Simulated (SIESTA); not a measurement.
CuCl under changes of volume

One of the cells (21.250 Å³/atom); the others are scaled copies at fixed shape and fractional positions:

```
Cu Cl
1.0
     3.91000    0.00000    0.00000
    -1.95500    3.38616    0.00000
     0.00000    0.00000    6.42000
Cu Cl
2 2
Direct
  0.66667 0.33333 0.50000
  0.33333 0.66667 0.00000
  0.66667 0.33333 0.88500
  0.33333 0.66667 0.38500
```

- Program: SIESTA 5.4.2
- Functional: LDA
- Potentials or basis: PseudoDojo 0.4 standard (LDA files)
- Basis: DZP (energy shift 0.003 Ry; two zetas on semicore shells)
- Grid cutoff: 800 Ry
- Energy shift: 0.003 Ry
- k mesh: 8 × 8 × 4
- Occupations: fermi-dirac, width 0.05 eV
- Spin: no spin polarisation

```csv
volume (Å³/atom),energy over the lowest point (meV/atom),pressure (GPa),gap on the mesh (eV),largest force (eV/Å)
19.975,0.00,-5.6,0.85,0.114
20.400,15.97,-6.4,0.80,0.094
20.825,33.97,-7.1,0.75,0.076
21.250,?,?,?,?
21.675,74.96,-8.3,0.67,0.045
22.100,97.48,-8.7,0.63,0.031
22.525,121.10,-9.1,0.60,0.019
```

**Question.** What does the run at 21.250 Å³/atom give?

**Answer.** Energy over the lowest point 53.72 meV/atom; pressure -7.7 GPa; gap on the mesh 0.71 eV; largest force 0.060 eV/Å.

Worked out: A Birch-Murnaghan fit of order 3 (a polynomial in V^(-2/3)) to the other rows has no minimum within the range. It gives 53.71 meV/atom at 21.250 Å³/atom, against the run's 53.72, and -dE/dV = -7.7 GPa, against -7.7. A straight line through the other rows of the gap, of slope -2.09 eV per unit of ln V (its deformation potential), gives 0.71 eV, against the run's 0.71.

Energies are extrapolated to zero smearing.

Caveats: short orbitals over semicore shells can move pressures by several GPa; the basis of atomic orbitals isn't converged, which shifts pressures, moduli and gaps.

A mesh can miss the band edges.

Run times: 7 timed runs behind this (LDA single point; inputs of 4 atoms) needed 55 to 59 s of wall time each (median 57 s), on one thread of Intel Xeon Platinum 8259CL (Skylake/Cascade Lake). Launch command of the longest: `siesta CuCl.fdf > CuCl.out 2>&1`. The hosts were shared with other jobs.
